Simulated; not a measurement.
## CaF2 with Be replacing Ca: a ladder of calculations

Cell of run 1: a supercell of CaF2 (fluorite type, Fm-3m) built from a measured structure from the Crystallography Open Database (COD), with all atoms left at the host's positions.

Space group Fm-3m (No. 225); a = 10.9240 Å.

| site | Wyckoff | site symmetry | x | y | z |
| --- | --- | --- | --- | --- | --- |
| Be | 4a | m-3m | 0.0000 | 0.0000 | 0.0000 |
| Ca2 | 24d | m.mm | 0.2500 | 0.2500 | 0.0000 |
| Ca8 | 4b | m-3m | 0.5000 | 0.5000 | 0.5000 |
| F9 | 32f | .3m | 0.1250 | 0.1250 | 0.1250 |
| F12 | 32f | .3m | 0.6250 | 0.3750 | 0.3750 |

One atom of each set is listed; the run and its k-mesh use a cell of 24 atoms with edges of 7.72, 7.72, 7.72 Å.

Relaxed positions (PBE, cell held):

Be (0.0000, 0.0000, 0.0000)
Ca2 (0.2500, 0.2500, 0.0000)
Ca8 (0.5000, 0.5000, 0.5000)
F9 (0.1163, 0.1163, 0.1163)
F12 (0.6268, 0.3732, 0.3732)

All runs are DFT with the program (plane waves and PAW, scalar-relativistic unless spin–orbit coupling is named, Γ-centred meshes, Fermi–Dirac smearing where given) in this cell.

Run 1: PBE, atoms at the host's positions; 420 eV, 3×3×3 k-points, smearing 0.01 eV.
Run 2: PBE, atoms relaxed; 420 eV, 3×3×3 k-points, smearing 0.01 eV.
Run 3: r2SCAN, at the relaxed atoms; 500 eV, 3×3×3 k-points, smearing 0.01 eV.

```tsv
run	Ca2 V_zz (η)	F9 V_zz (η)	F12 V_zz (η)
1	0.15 (0.52)	4.05 (0.00)	0.14 (0.00)
2	?	?	?
3	0.78 (0.27)	3.95 (0.00)	0.67 (0.00)
```

V_zz in 10²¹ V/m²; 3 of the 5 sets of like atoms are followed.

**Question.** Estimate the row of run 2.

**Answer.** Ca2: 0.79 (0.14); F9: 4.06 (0.00); F12: 0.63 (0.00). It lies nearest to run 3, from whose tensors on these sites it differs by 0.11 at most (largest principal value of the difference, on F9). Taken one at a time, the positions of the atoms (as given or relaxed) move the tensors on these sites by up to 0.64 (largest principal value of the change, on Ca2), the functional (r2SCAN with its higher cutoff) by 0.11 (F9). On Ca2 V_xx and V_yy change places between runs (or their axes turn by over 50°), so η hides a larger change. The defect's own atom has next to no gradient in any run.

The defect repeats with the cell of 24 atoms, so it feels its images: sites between two images don't show the values beside a lone defect, and zeros or small values of η there can come from the images' arrangement. The relaxation keeps the site symmetry m-3m of the start, so the impurity can't leave its site; a start off the site could end lower. In run 1 the atoms aren't at the calculated equilibrium (largest force 0.99 eV/Å). The cell keeps the host's lattice, at a calculated pressure of -6 GPa in run 3.

Timing: 3 timed runs behind this (inputs of 24 atoms) needed 18 to 46 s of wall time each, on one thread of Intel Xeon Platinum 8375C (Ice Lake). Launch command: `dft run input.yaml --threads 1 --pin off --max-ram 2560MiB --backend cpu --events-out ev --progress --plain --runs-dir out`. The machines were shared, so the times are rough. The program was a development build.
